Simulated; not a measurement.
# Lu: the effect of target pressure

Crystal: Lu.

```
Lu
1.0
     3.50310    0.00000    0.00000
    -1.75155    3.03377    0.00000
     0.00000    0.00000    5.55090
Lu
2
Direct
  0.66667 0.33333 0.75000
  0.33333 0.66667 0.25000
```

Alike in all runs:

```yaml
Program: an electronic-structure code
Task: relaxation of cell and atoms
Functional: r2SCAN
Potentials_or_basis: built-in PAW
Cutoff: "500 eV (not typed: the program's choice for these potentials)"
k_mesh: 9 × 9 × 5
Occupations: fermi-dirac, width 0.05 eV
Spin: no spin polarisation
```

Each run relaxes the cell or the atoms first.

```csv
target pressure,relaxed volume (Å³/atom)
0 GPa,29.09
2 GPa,27.93
5 GPa,26.50
10 GPa,24.66
20 GPa,?
30 GPa,20.11
```

**Question.** What does the run with target pressure 20 GPa give?

**Answer.** Relaxed volume 21.95 Å³/atom.

Worked out: In Murnaghan's law V^(-B') rises as a straight line in P. The other rows fit best with B' = 2.6, V0 = 29.06 Å³/atom and B0 = 49 GPa, which gives 21.97 Å³/atom at 20 GPa, against the run's 21.95.

Caveats: the plane-wave basis is chosen anew once the cell has moved, so the energies of steps on either side of that aren't comparable; the PAW data sets come from PBE, with cores solved anew for the run's functional, which leaves a small shift of forces and pressure; the volume moved by over 15 % (some runs).

Runs at the PBE level aren't shown here.

Time and hardware: 6 timed runs behind this (r2SCAN cell relaxation; inputs of 2 atoms) needed 22 to 44 s of wall time each (median 34 s), on 2 threads of Arm Neoverse V2. Launch command: `dft run input.yaml --threads 2 --pin off --max-ram 5632MiB --backend cpu --events-out ev --progress --plain --runs-dir out`. The hosts were shared with other jobs. The program was a development build.
